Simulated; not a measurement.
# AsRu (Pnma): band structure with PBEsol

Aim: the band structure of AsRu with PBEsol.

All numbers are computed with an electronic-structure code; they aren't measurements. Logs are shortened: lines on timing, memory, paths and dates and some standing lists are left out, and cuts for length are marked.

### 1 Starting point

Symmetry: Pnma, No. 62, orthorhombic system. Conventional cell: a = 5.732 Å, b = 3.343 Å, c = 6.369 Å, α = 90.00°, β = 90.00°, γ = 90.00°. Around Ru (site symmetry m) lie 6 As at 2.44 to 2.60 Å. As (site symmetry m) has 6 Ru at 2.44 to 2.60 Å as nearest neighbours.

The cell is a database's computed one.

### 2 Band structure, PBEsol

input.yaml reads:

```yaml
crystal:
  lattice:
    - [5.7315034, 0.0, 0.0]
    - [0.0, 3.34277818, 0.0]
    - [0.0, 0.0, 6.36869092]
  atoms:
    - { symbol: Ru, position: [0.00542911, 0.75, 0.20446356] }
    - { symbol: Ru, position: [0.99457089, 0.25, 0.79553644] }
    - { symbol: Ru, position: [0.50542911, 0.75, 0.29553644] }
    - { symbol: Ru, position: [0.49457089, 0.25, 0.70446356] }
    - { symbol: As, position: [0.80377985, 0.75, 0.56990481] }
    - { symbol: As, position: [0.19622015, 0.25, 0.43009519] }
    - { symbol: As, position: [0.30377985, 0.75, 0.93009519] }
    - { symbol: As, position: [0.69622015, 0.25, 0.06990481] }
hamiltonian:
  xc: pbesol
  pseudopotentials: { kind: paw }
kpoints:
  mp_grid: { grid: [5, 8, 4] }
  band_path:
    path:
      - [[0.0, 0.0, 0.0], [0.0, -0.5, 0.0], [-0.5, -0.5, 0.0], [-0.5, 0.0, 0.0], [0.0, 0.0, 0.0], [0.0, 0.0, -0.5], [0.0, -0.5, -0.5], [-0.5, -0.5, -0.5], [-0.5, 0.0, -0.5], [0.0, 0.0, -0.5]]
      - [[-0.5, 0.0, 0.0], [-0.5, 0.0, -0.5]]
      - [[0.0, -0.5, -0.5], [0.0, -0.5, 0.0]]
      - [[-0.5, -0.5, 0.0], [-0.5, -0.5, -0.5]]
    npoints: 10
scf:
  occupations: { method: fermi_dirac, width: 0.05 }
  n_extra_bands: 20
output:
  forces: true
  stress: true
  eigenvalues: true
  fatbands: true
```

Potentials or basis: built-in PAW.

The run is started by

```
$ dft run input.yaml --threads 4 --pin off --max-ram 11264MiB --backend cpu --events-out ev --progress --plain --runs-dir out
```

The log of the run:

```text
Warning: RAYON_NUM_THREADS=4 ignored (pool sized by the plan → 4); use --threads N
scf.n_extra_bands = 20 over 62 filled bands (N_el = 124.0): the run solves 82 bands
Engine: dft, aarch64-unknown-linux-gnu
Pseudopotentials: kind: paw
Pseudopotential: Ru, paw, valence charge 16, recommended cutoff 420 eV (normal), Ru.paw
Pseudopotential: As, paw, valence charge 15, recommended cutoff 420 eV (normal), As.paw
Functional definition: PBEsol
  exchange = pbesol_x
  correlation = pbesol_c
Crystal: 8 atoms, lattice volume = 122.019 Å³
Basis set: ecut = 420 eV, 2401 PW (Γ), exchange–correlation on 80×48×90 points (8 copies of the dense FFT grid, shifted against one another)
Bands: 82, of which v1, the nominal top of the filled ones, is band 62 counted from 1 (61 counted from 0)
Symmetry: 8 space group operations
Space group: Pnma (ITA 62), of the structure as read, at distance tolerance 5.0e-5 Å
k-points: 45 of 160
Non-local potential: Ru, projectors of the file, l = 0: 3, l = 1: 2, l = 2: 2, l = 3: 1
Non-local potential: As, projectors of the file, l = 0: 2, l = 1: 2, l = 2: 3, l = 3: 1
PAW form: soft (Blöchl's): semilocal exchange-correlation on the pseudo side does not see the compensation charge
PAW frozen core: Ru, regenerated for the run's functional, and the local potential with it (the file was generated under x = pbe(κ = 0.804, μ = 0.2195149727645171), c = pbe(β = 0.06672455060314922))
PAW frozen core: As, regenerated for the run's functional, and the local potential with it (the file was generated under x = pbe(κ = 0.804, μ = 0.2195149727645171), c = pbe(β = 0.06672455060314922))
PAW one-centre angular grid: Ru, 590 points (default); XC on 64 Gauss nodes
PAW one-centre angular grid: As, 590 points (default); XC on 64 Gauss nodes
Initial density: superposition of atomic densities (neutral atoms: chi_scale 0, normalization atom), corrected by the library's trained network
Initial wavefunctions: pseudopotential atomic-orbital guess
Functional: x = pbesol(κ = 0.804, μ = 0.12345679012345678), c = pbesol(β = 0.046)
SCF iter   1: F=—  HF=-42520.300556 eV  |F-HF|=—  |Δ(HF+E_count)|=         —  Δρ=6.76e-3  dr2=2.80e-2  ethr=1.77e-3  ⟨swp⟩=5.4  Hψ=13119  notcnv=0  defer=37
preconditioner: auto → Kerker (q_TF=auto, 2.736 Å⁻¹)  [metal: Δε(μ)=0.012 eV  Ē_g=9.927 eV  σ=0.050 eV  W_gap=0.06  n_scr=42 (ndim 8)  ℏωp=24.2 eV  f_vac=0.000  D(μ)=6.89/eV (n_scr^D=72)]
SCF iter   2: F=—  HF=-42520.294988 eV  |F-HF|=—  |Δ(HF+E_count)|=   5.57e-3  Δρ=3.31e-3  dr2=7.34e-3  ethr=2.26e-5  ⟨swp⟩=2.9  Hψ=7447  notcnv=0  defer=317
SCF iter   3: F=—  HF=-42520.293460 eV  |F-HF|=—  |Δ(HF+E_count)|=   1.53e-3  Δρ=8.04e-4  dr2=8.91e-4  ethr=5.92e-6  ⟨swp⟩=2.1  Hψ=4560  notcnv=0  defer=317
SCF iter   4: F=—  HF=-42520.293293 eV  |F-HF|=—  |Δ(HF+E_count)|=   1.67e-4  Δρ=3.39e-4  dr2=2.06e-4  ethr=7.18e-7  ⟨swp⟩=2.0  Hψ=4712  notcnv=0  defer=317
SCF iter   5: F=—  HF=-42520.293243 eV  |F-HF|=—  |Δ(HF+E_count)|=   5.03e-5  Δρ=7.79e-5  dr2=6.24e-6  ethr=1.66e-7  ⟨swp⟩=2.0  Hψ=4284  notcnv=0  defer=317
SCF iter   6: F=—  HF=-42520.293288 eV  |F-HF|=—  |Δ(HF+E_count)|=   4.56e-5  Δρ=1.82e-5  dr2=4.60e-7  ethr=5.03e-9  ⟨swp⟩=2.4  Hψ=5508  notcnv=0  defer=317
SCF iter   7: F=-42520.293288 eV  HF=-42520.293288 eV  |F-HF|=5.94e-9  |Δ(HF+E_count)|=   2.16e-9  Δρ=5.30e-6  dr2=3.48e-8  ethr=8.06e-11  ⟨swp⟩=8.7  Hψ=16560  notcnv=0
SCF 1 converged in 7 iterations: F = -42520.293288 eV  dr2 = 3.48e-8
NSCF: frozen V_eff on 124 k-points
SCF converged after 7 iterations
Free energy (F): -42520.293288 eV
Harris-Foulkes:  -42520.293288 eV  (|F-HF|=5.94e-9)
Internal energy: -42520.239440 eV  (E = F + TS)
E sigma→0 (E₀):  -42520.266364 eV
Entropy (-TS):   -0.053849 eV (-6.731 meV/atom)
Fermi energy:    18.207603 eV
--- Per-component energies (eV) ---
  E_band       = -1022.288197
  E_kinetic    = 2485.969664
  E_local      = -11126.757923  (includes V_loc(G=0)·N_el)
  E_nonlocal   = -1276.579519
  E_hartree    = 5078.322915
  E_xc         = -1075.672257
  E_vxc        = -1276.236250  (∫ρ·V_xc dr)
  E_paw        = -20782.856580  (= ΣΔE_a)
  E_vpaw       = 14.672168  (= ΣTr[D̂ρ^β])
  E_aug_tail   = -0.000756  (compensation charges beyond the density's cutoff)
  E_ewald      = -15827.543882
  E_core_change = 4.878899  (= ΣΔE_core)
  E_smearing   = -0.053849  (= −TS)
  E_closure    = 0.000000  (closes the sum)
  Σ components = -42520.293288   (vs F -42520.293288, Δ=0.00e0)
--- Forces (eV/Å), atoms counted from 1 ---
  atom   1  Ru    -0.09661021    -0.00000000    -0.10792761
  atom   2  Ru     0.09661021     0.00000000     0.10792761
  atom   3  Ru    -0.09661021     0.00000000     0.10792761
  atom   4  Ru     0.09661021    -0.00000000    -0.10792761
  atom   5  As    -0.04592877    -0.00000000    -0.01607415
  atom   6  As     0.04592877     0.00000000     0.01607415
  atom   7  As    -0.04592877     0.00000000     0.01607415
  atom   8  As     0.04592877    -0.00000000    -0.01607415
  max |Σ_I F_I| component: 4.16e-17 eV/Å
--- Stress (GPa, compression-positive) ---
       -4.831885       0.000000       0.000000
        0.000000      -4.031563       0.000000
        0.000000       0.000000      -3.463230
  P = ⅓ Tr σ = -4.1089 GPa (-41.089 kbar)
--- Band table (eV; the first three rows and the last of 45) ---
  k-point 0: bands = ["-54.1813", "-54.1711", "-54.1595", "-54.1497", "-24.4673", "-24.4512", "-24.2754", "-24.2679", "-24.2297", "-24.2199", "-24.2059", "-24.1995", "-24.1866", "-24.1726", "-24.1722", "-24.1502", "-18.0111", "-18.0097", "-18.0020", "-18.0001", "-17.9970", "-17.9956", "-17.9847", "-17.9843", "-17.9540", "-17.9458", "-17.9457", "-17.9442", "-17.9429", "-17.9418", "-17.9415", "-17.9400", "-17.9359", "-17.9330", "-17.9282", "-17.9269", "3.9992", "5.8500", "6.6185", "7.2050", "11.1465", "11.3229", "13.1837", "13.2401", "13.7898", "13.8033", "13.8702", "14.0958", "14.3050", "14.8760", "15.5961", "15.8379", "16.0454", "16.0802", "16.2638", "16.3240", "16.7425", "17.0749", "17.3185", "17.3689", "17.5282", "17.8083", "17.9066", "18.9789", "19.4358", "20.4055", "20.6335", "20.8066", "20.8347", "22.4629", "23.2047", "23.6560", "24.0731", "24.3193", "24.3776", "26.1237", "26.5938", "27.5140", "27.7391", "27.7663", "27.9759", "29.1829"]
  k-point 1: bands = ["-54.1802", "-54.1733", "-54.1573", "-54.1508", "-24.4650", "-24.4536", "-24.2725", "-24.2672", "-24.2277", "-24.2168", "-24.2136", "-24.1945", "-24.1912", "-24.1747", "-24.1681", "-24.1535", "-18.0108", "-18.0098", "-18.0017", "-18.0003", "-17.9967", "-17.9958", "-17.9847", "-17.9844", "-17.9530", "-17.9475", "-17.9454", "-17.9441", "-17.9429", "-17.9424", "-17.9409", "-17.9401", "-17.9356", "-17.9336", "-17.9279", "-17.9270", "4.1980", "5.4406", "6.7836", "7.1470", "11.0063", "12.2648", "12.5389", "13.2616", "13.6022", "13.9234", "14.1031", "14.1417", "14.4233", "14.8544", "15.1587", "15.7635", "15.9006", "15.9238", "16.3810", "16.3842", "16.7299", "16.8130", "16.8160", "17.4281", "17.5362", "17.7274", "18.7957", "19.0067", "19.7018", "20.1672", "20.4387", "20.7561", "21.4329", "22.5674", "22.5812", "23.7622", "24.2799", "24.8638", "25.1672", "26.0311", "26.8902", "27.0845", "27.2942", "27.4350", "28.1650", "28.9544"]
  k-point 2: bands = ["-54.1772", "-54.1772", "-54.1536", "-54.1536", "-24.4593", "-24.4593", "-24.2680", "-24.2680", "-24.2220", "-24.2220", "-24.2076", "-24.2076", "-24.1816", "-24.1816", "-24.1607", "-24.1607", "-18.0102", "-18.0102", "-18.0010", "-18.0010", "-17.9962", "-17.9962", "-17.9846", "-17.9846", "-17.9504", "-17.9504", "-17.9446", "-17.9446", "-17.9428", "-17.9428", "-17.9404", "-17.9404", "-17.9347", "-17.9347", "-17.9273", "-17.9273", "4.7412", "4.7412", "6.9942", "6.9942", "11.5612", "11.5612", "13.2884", "13.2884", "13.8181", "13.8181", "14.1318", "14.1318", "14.4089", "14.4089", "15.2849", "15.2849", "15.8000", "15.8000", "16.2620", "16.2620", "16.7388", "16.7388", "17.0521", "17.0521", "17.6066", "17.6066", "19.6089", "19.6089", "20.0015", "20.0015", "20.0520", "20.0520", "22.3544", "22.3544", "23.0757", "23.0757", "25.1859", "25.1859", "25.3792", "25.3792", "26.7633", "26.7633", "28.0587", "28.0587", "28.0821", "28.0821"]
  k-point 44: bands = ["-54.1653", "-54.1653", "-54.1587", "-54.1587", "-24.3731", "-24.3731", "-24.3078", "-24.3078", "-24.2844", "-24.2844", "-24.2677", "-24.2677", "-24.1899", "-24.1899", "-24.1809", "-24.1809", "-18.0045", "-18.0045", "-18.0042", "-18.0042", "-17.9875", "-17.9875", "-17.9872", "-17.9872", "-17.9474", "-17.9474", "-17.9468", "-17.9468", "-17.9422", "-17.9422", "-17.9414", "-17.9414", "-17.9262", "-17.9262", "-17.9259", "-17.9259", "6.6322", "6.6322", "6.7989", "6.7989", "11.4168", "11.4168", "11.9159", "11.9159", "13.6994", "13.6994", "14.0881", "14.0881", "14.3605", "14.3605", "14.3885", "14.3885", "15.8258", "15.8258", "16.2310", "16.2310", "17.2458", "17.2458", "17.4289", "17.4289", "18.1854", "18.1854", "18.2145", "18.2145", "20.2131", "20.2131", "20.8804", "20.8804", "21.6511", "21.6511", "21.8981", "21.8981", "23.1062", "23.1062", "24.1391", "24.1391", "26.5644", "26.5644", "26.8312", "26.8312", "29.1567", "29.1567"]
```

Wall time 24 s (4 threads of Arm Neoverse V2, shared host); peak memory 0.88 GiB.

What came out:

```
Free energy            : -42520.2933 eV
Pressure               : -4.1 GPa
Largest force          : 0.145 eV/Å
Band gap on the k mesh : none (metal or under the smearing width)
```

Forces on the atoms (eV/Å):
```
Ru  -0.097  0.000 -0.108
Ru   0.097  0.000  0.108
Ru  -0.097  0.000  0.108
Ru   0.097  0.000 -0.108
As  -0.046  0.000 -0.016
As   0.046  0.000  0.016
As  -0.046  0.000  0.016
As   0.046  0.000 -0.016
```

Levels at the corners of the path, in eV from the Fermi level:
| point | band 60 | band 61 | band 62 | band 63 | band 64 | band 65 |
| --- | --- | --- | --- | --- | --- | --- |
| Γ | -0.84 | -0.68 | -0.40 | -0.30 | 0.77 | 1.23 |
| X | -0.82 | -0.12 | -0.12 | 0.17 | 0.17 | 1.41 |
| S | -0.43 | 0.01 | 0.01 | 0.01 | 0.01 | 1.49 |
| Y | -0.76 | -0.65 | -0.65 | 0.42 | 0.42 | 2.32 |
| Γ | -0.84 | -0.68 | -0.40 | -0.30 | 0.77 | 1.23 |
| Z | -1.16 | -0.60 | -0.60 | 1.40 | 1.40 | 1.79 |
| U | -0.89 | -0.03 | -0.03 | 0.00 | 0.00 | 1.28 |
| R | -0.85 | -0.01 | -0.01 | -0.01 | -0.01 | 2.44 |
| T | -1.07 | -0.40 | -0.40 | 1.31 | 1.31 | 1.38 |
| Z | -1.16 | -0.60 | -0.60 | 1.40 | 1.40 | 1.79 |
| Y | -0.76 | -0.65 | -0.65 | 0.42 | 0.42 | 2.32 |
| T | -1.07 | -0.40 | -0.40 | 1.31 | 1.31 | 1.38 |
| U | -0.89 | -0.03 | -0.03 | 0.00 | 0.00 | 1.28 |
| X | -0.82 | -0.12 | -0.12 | 0.17 | 0.17 | 1.41 |
| S | -0.43 | 0.01 | 0.01 | 0.01 | 0.01 | 1.49 |
| R | -0.85 | -0.01 | -0.01 | -0.01 | -0.01 | 2.44 |

Caveat: the PAW data sets come from PBE, with cores solved anew for the run's functional, which leaves a small shift of forces and pressure.
